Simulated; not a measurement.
**CuS, one structure, two calculations**

Cell: a COD entry, atoms as given.

```cif
data_CuS
_symmetry_space_group_name_H-M 'Cmcm'
_symmetry_Int_Tables_number 63
_cell_length_a 3.7630
_cell_length_b 6.5680
_cell_length_c 16.2250
_cell_angle_alpha 90.000
_cell_angle_beta 90.000
_cell_angle_gamma 90.000
loop_
_atom_site_label
_atom_site_type_symbol
_atom_site_symmetry_multiplicity
_atom_site_Wyckoff_symbol
_atom_site_fract_x
_atom_site_fract_y
_atom_site_fract_z
Cu1 Cu 4 c 0.5000 0.8623 0.2500
Cu3 Cu 8 f 0.5000 0.8372 0.6070
S7 S 4 c 0.5000 0.8068 0.7500
S9 S 8 f 0.5000 0.5008 0.5627
```

One atom of each set is listed; the run and its k-mesh use a cell of 12 atoms with edges of 3.78, 3.78, 16.23 Å.

First run. All values are calculated (DFT, PBE, plane waves and PAW, scalar-relativistic, collinear spin, 420 eV cutoff, Γ-centred 9×9×2 k-points, Fermi–Dirac smearing 0.02 eV), not measured. Start moments as typed (μB): 1 on each Cu, none on the rest.

| site | V_zz (10²¹ V/m²) | η |
| --- | --- | --- |
| Cu1 | 4.47 | 0.03 |
| Cu3 | -0.67 | 0.72 |
| S7 | 1.08 | 0.09 |
| S9 | 18.48 | 0.02 |

Second run. The same atoms and settings, except that the mesh is 14×14×3 and the Fermi–Dirac smearing is 0.05 eV.

(1) Given the first result, estimate the second.

Answers

(1) 

```tsv
site	V_zz	η	change of V_zz
Cu1	4.54	0.04	+0.07
Cu3	-0.66	0.82	+0.01
S7	1.09	0.20	+0.01
S9	18.48	0.02	0.00
```

The largest change of V_zz is on Cu1, from 4.47 to 4.54. In per cent, |V_zz| changes by +2 on Cu, 0 on S (all sites that start above 2).

At this cell the principal stresses reach 6 GPa in size with PBE, which can matter for small gradients. The largest force is 1.0 eV/Å, so the atoms aren't at the calculated equilibrium and relaxing them would move these values. The start moments die out, and the run ends without spin.

Of two timed runs behind this (inputs of 12 atoms), the shorter needed 41 s of wall time and the longer 92 s, on 4 threads of Intel Xeon Platinum 8375C (Ice Lake). Launch command: `dft run input.yaml --threads 4 --pin off --max-ram 10240MiB --backend cpu --events-out ev --progress --plain --runs-dir out`. The hosts were shared, so the times are rough. The program was a development build.
